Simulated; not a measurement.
## Calculated La-139 NMR of the central transition for LaScO3

Cell: a Materials Project structure (computed, not necessarily an observed phase), taken as it stands.

Space group Pnma (No. 62); a = 5.8035, b = 8.1023, c = 5.6851 Å.

| site | Wyckoff | site symmetry | x | y | z |
| --- | --- | --- | --- | --- | --- |
| La | 4c | .m. | 0.9554 | 0.2500 | 0.0115 |
| Sc | 4b | -1 | 0.5000 | 0.0000 | 0.0000 |
| O9 | 4c | .m. | 0.5338 | 0.2500 | 0.8995 |
| O13 | 8d | 1 | 0.2963 | 0.9465 | 0.7036 |

One atom of each set is listed.

The numbers come from a DFT calculation (PBE, plane waves and PAW, scalar-relativistic, 420 eV cutoff, Γ-centred 4×3×4 k-points, Fermi–Dirac smearing 0.02 eV).

La-139 has I = 7/2 and Q = 206.0 mb (Pyykkö 2018); at 9.4 T its Larmor frequency is ν₀ = 57.0 MHz (from the bare nuclear moment; shielding lowers the observed one by a per cent or two). Only the quadrupole interaction is simulated: positions count from each site's isotropic chemical shift, and shift anisotropy, dipolar and J coupling are left out.

(1) Simulate the second-order pattern (static powder, Gaussian broadening 60 kHz) of site La (8 O at 2.38–2.90 Å).

Answers

(1) The calculation gives C_Q = -63.8 MHz and η = 0.08, so ν_Q = 4.56 MHz and the centre of gravity lies at -3207 ppm (-183 kHz).

```json
{"offset (kHz)": "-718.2", "height": "1"}
{"offset (kHz)": "-681.4", "height": "12"}
{"offset (kHz)": "-644.6", "height": "48"}
{"offset (kHz)": "-607.8", "height": "81"}
{"offset (kHz)": "-571.0", "height": "100"}
{"offset (kHz)": "-534.2", "height": "91"}
{"offset (kHz)": "-497.4", "height": "71"}
{"offset (kHz)": "-460.6", "height": "60"}
{"offset (kHz)": "-423.8", "height": "53"}
{"offset (kHz)": "-387.0", "height": "49"}
{"offset (kHz)": "-350.2", "height": "46"}
{"offset (kHz)": "-313.4", "height": "44"}
{"offset (kHz)": "-276.6", "height": "42"}
{"offset (kHz)": "-239.7", "height": "41"}
{"offset (kHz)": "-202.9", "height": "40"}
{"offset (kHz)": "-166.1", "height": "40"}
{"offset (kHz)": "-129.3", "height": "39"}
{"offset (kHz)": "-92.5", "height": "39"}
{"offset (kHz)": "-55.7", "height": "39"}
{"offset (kHz)": "-18.9", "height": "37"}
{"offset (kHz)": "17.9", "height": "33"}
{"offset (kHz)": "54.7", "height": "32"}
{"offset (kHz)": "91.5", "height": "33"}
{"offset (kHz)": "128.3", "height": "35"}
{"offset (kHz)": "165.1", "height": "38"}
{"offset (kHz)": "201.9", "height": "42"}
{"offset (kHz)": "238.8", "height": "50"}
{"offset (kHz)": "275.6", "height": "65"}
{"offset (kHz)": "312.4", "height": "86"}
{"offset (kHz)": "349.2", "height": "62"}
{"offset (kHz)": "386.0", "height": "15"}
{"offset (kHz)": "422.8", "height": "1"}
```

Without spin–orbit coupling (the program notes it for La) the gradients can shift by some per cent, and by up to a factor of two, as the program warns.

Cost: the run behind this (20 atoms in its input) took 64 s (wall time) on one thread of Arm Neoverse V1. The command was `dft run input.yaml --threads 1 --pin off --max-ram 2560MiB --backend cpu --events-out ev --progress --plain --runs-dir out`. The host was shared, and the program was a development build.
